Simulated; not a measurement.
# Ni3Sn: zone-centre modes under pressure

Ni3Sn, Fm-3m, a = 5.946 Å. The structure is a COD entry; whether it is the stable form wasn't checked. The program: PBE, PAW, 420 eV, Γ-centred 12×12×12 mesh on 4 atoms, Fermi-Dirac smearing 0.15 eV; no spin polarisation. Cell and atoms are relaxed at each pressure with the symmetry kept; optical modes at Γ by linear response, in cm⁻¹, matched by rank (the highest 3 distinct ones).

```tsv
P (GPa)	V (Å³/atom)	ω1	ω2	ω3
0	13.137	153.6	164.8	222.2
5	12.759	167.3	177.1	236.4
15	12.154	?	?	?
```

Task: Get each mode's Grüneisen parameter γ = −d ln ω/d ln V from the other rows and predict the missing frequencies.

Result: ln(V/V0) = 0.0000, -0.0292, -0.0778; a line through ln(ω/ω0) of the 2 known rows gives ω1: γ = 2.926, predicted 192.9, computed 190.6; ω2: γ = 2.465, predicted 199.6, computed 198.1; ω3: γ = 2.121, predicted 262.1, computed 260.9. The worst miss is 1.2 %: γ isn't constant over this range. In a metal these frequencies hang on the mesh and smearing.

Spin polarisation was left out, and a magnetic state may lie lower.

Cost: 3 runs of about 8.7 core-minutes in all, on Intel Xeon Processor @ 2.70GHz (shared hosts).